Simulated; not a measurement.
Runs of the program on PbO (Litharge). The structure is tetragonal, space group P4/nmm (No. 129). The conventional cell has a = 3.990 Å, b = 3.990 Å, c = 5.010 Å, α = 90.00°, β = 90.00°, γ = 90.00°. Pb (site symmetry 4mm) is surrounded by 4 O at 2.33 Å. O (site symmetry -4m2) has 4 Pb at 2.33 Å as nearest neighbours.

```tsv
task	level	cutoff (eV)	points for each segment of the path	gap on the mesh (eV)	pressure (GPa)	V0 of scaled cells (Å³/atom)	B0 (GPa)	largest force (eV/Å)
band structure	LDA	420	14	1.39	-3.6	-	-	0.60
equation of state	r2SCAN	500	-	-	-	19.87	86	-
band structure	r2SCAN	500	14	1.71	-0.3	-	-	(a)
equation of state	PBE	420	-	-	-	(b)	74	-
band structure	PBE	420	14	1.41	3.0	-	-	0.01
```

Alike in all rows: potentials or basis built-in PAW; no spin polarisation; cell as given; k mesh 7 × 7 × 6; smearing fermi-dirac 0.05 eV.

Task: Fill in the values left out.

Result: (a) 0.39; (b) 20.69.

Caveats: the k mesh misses the band edges, so the gap on the mesh is wider than the one along the path (some runs); spin-orbit coupling is left out, which as a rule narrows the gap of such compounds by several tenths of an eV (some runs); the PAW data sets come from PBE, with cores solved anew for the run's functional, which leaves a small shift of forces and pressure (some runs); the cell was scaled at fixed shape and fractional positions, which overstates the stiffness of a crystal with free parameters, most of all of layers and chains (some runs); the PAW data sets were made with another functional, which shifts forces and pressure a little (some runs).

A k mesh can miss the band edges, and the runs leave out spin-orbit coupling on Pb.

Wall-clock times with 4 atoms in the input: PBE band structure, 4.3 s; LDA band structure, 5.7 s; r2SCAN band structure, 8 s; PBE equation of state, 11 s; r2SCAN equation of state, 25 s. They ran on 2 threads of Intel Xeon Platinum 8488C (Sapphire Rapids). This isn't a like-for-like benchmark. The hosts were shared with other jobs. The program was a development build.
